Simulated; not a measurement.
TlCl:

```
Tl Cl
1.0
     0.00000    3.21955    3.21955
     3.21955    0.00000    3.21955
     3.21955    3.21955    0.00000
Tl Cl
1 1
Cartesian
  0.0000 0.0000 0.0000
  3.2196 3.2196 3.2196
```

The cell comes from a database or a generator and needn't be the stable form of this composition.

Base run:

| Item | Value |
| --- | --- |
| Program | unnamed code |
| Functional | LDA |
| Potentials or basis | all-electron LAPW, scalar-relativistic |
| Cutoff | 156 eV (chosen from the basis error) |
| Basis error allowed | 0.001 eV/atom |
| k mesh | 7 × 7 × 7 |
| Occupations | gaussian, width 0.05 eV |
| Spin | no spin polarisation |

Its results: band gap on the k mesh 2.48 eV, direct; pressure -2.5 GPa.

Question: The run is repeated on the same cell with these changes: functional from LDA to PBE. What comes out?

Answer: Band gap on the k mesh 2.72 eV, direct; pressure 0.9 GPa.

PBE binds less tightly than LDA, so the same cell stands under more pressure.

Caveats: spin-orbit coupling is left out, which as a rule narrows the gap of such compounds by several tenths of an eV; an odd mesh through Γ misses points on the zone boundary, where band edges often lie.

Wall-clock times with 2 atoms in the input: LDA single point, 3.9 s; PBE single point, 4.2 s. They ran on one thread of Arm Neoverse V2. Launch command: `dft run input.yaml --threads 1 --pin off --max-ram 3072MiB --backend cpu --events-out ev --progress --plain --runs-dir out`. This isn't a like-for-like benchmark. The hosts were shared, and the program was a development build.
